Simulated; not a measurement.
Crystal: MgSe.

```xyz
2
Lattice="0.0000 2.7255 2.7255 2.7255 0.0000 2.7255 2.7255 2.7255 0.0000" Properties=species:S:1:pos:R:3 pbc="T T T"
Se    2.7255    2.7255    2.7255
Mg    0.0000    0.0000    0.0000
```

Base run:

```yaml
Program: an electronic-structure code
Functional: LDA
Potentials_or_basis: all-electron LAPW, scalar-relativistic
Cutoff: 192 eV
Density_cutoff: 769 eV
Basis_error_allowed: 0.001 eV/atom
k_mesh: 8 × 8 × 8
Occupations: fermi-dirac, width 0.05 eV
Spin: no spin polarisation
```

Its results: band gap on the k mesh 1.66 eV, indirect (least direct gap 2.38 eV); pressure -2.1 GPa.

Q: The run is repeated on the same cell with these changes: functional from LDA to r2SCAN. What comes out?

A: Band gap on the k mesh 2.50 eV, indirect (least direct gap 3.53 eV); pressure 0.8 GPa.

r2SCAN gives the wider gap, since meta-GGAs in the generalised Kohn-Sham scheme recover part of the derivative discontinuity.

Not every run made on this cell is shown here.

Wall time of the runs with 2 atoms in the input: LDA band structure, 2.1 s; r2SCAN band structure, 2.7 s. They ran on one thread of AMD EPYC 9R45 (Zen 5). Each time covers all that its run computed. The hosts were shared, and the program was a development build.
